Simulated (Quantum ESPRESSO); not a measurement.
**EuO under changes of volume**

One of the cells (17.013 Å³/atom); the others are scaled copies at fixed shape and fractional positions:

```xyz
2
Lattice="0.0000 2.5720 2.5720 2.5720 0.0000 2.5720 2.5720 2.5720 0.0000" Properties=species:S:1:pos:R:3 pbc="T T T"
Eu    0.0000    0.0000    0.0000
O     2.5720    2.5720    2.5720
```

```yaml
Program: Quantum ESPRESSO 7.5
Functional: PBEsol
Potentials_or_basis: SSSP 1.3 efficiency PBE
Cutoff: 748 eV
Density_cutoff: 5987 eV
k_mesh: 9 × 9 × 9
Occupations: fermi-dirac, width 0.05 eV
Spin: collinear spin, ferromagnetic start
Starting_moments: "[7.0, 0.0] μB"
```

```csv
volume (Å³/atom),energy over the lowest point (meV/atom),pressure (GPa),moment (μB per cell)
15.992,0.00,-4.5,6.89
16.333,11.18,-6.3,6.91
16.673,25.95,-8.0,6.93
17.013,?,?,?
17.354,65.06,-10.5,6.96
17.694,88.55,-11.6,6.97
18.034,114.21,-12.6,6.98
```

What does the run at 17.013 Å³/atom give?

Energy over the lowest point 44.05 meV/atom; pressure -9.3 GPa; moment 6.95 μB per cell.

Worked out: A Birch-Murnaghan fit of order 3 (a polynomial in V^(-2/3)) to the other rows has no minimum within the range. It gives 44.05 meV/atom at 17.013 Å³/atom, against the run's 44.05, and -dE/dV = -9.2 GPa, against -9.3. A straight line through the other rows of the moment, of slope 0.0441 μB per Å³/atom, gives 6.94 μB, against the run's 6.95.

Energies are extrapolated to zero smearing.

Caveats: the potentials were made for another functional, which shifts forces and pressure; a cell with one magnetic atom can't hold antiferromagnetic order, which such compounds often take; without U or exact exchange the f levels are misplaced, which can close gaps and shift moments and volumes.

Timing: 7 timed runs behind this (PBEsol single point; inputs of 2 atoms) took 1.7 to 2.1 min of wall time each (median 2 min), on 2 MPI ranks of AMD EPYC 7571. Launch command: `OMP_NUM_THREADS=1 mpirun -n 2 pw.x -nk 2 -in pw.in > pw.out`. The hosts were shared with other jobs, which can slow a run.
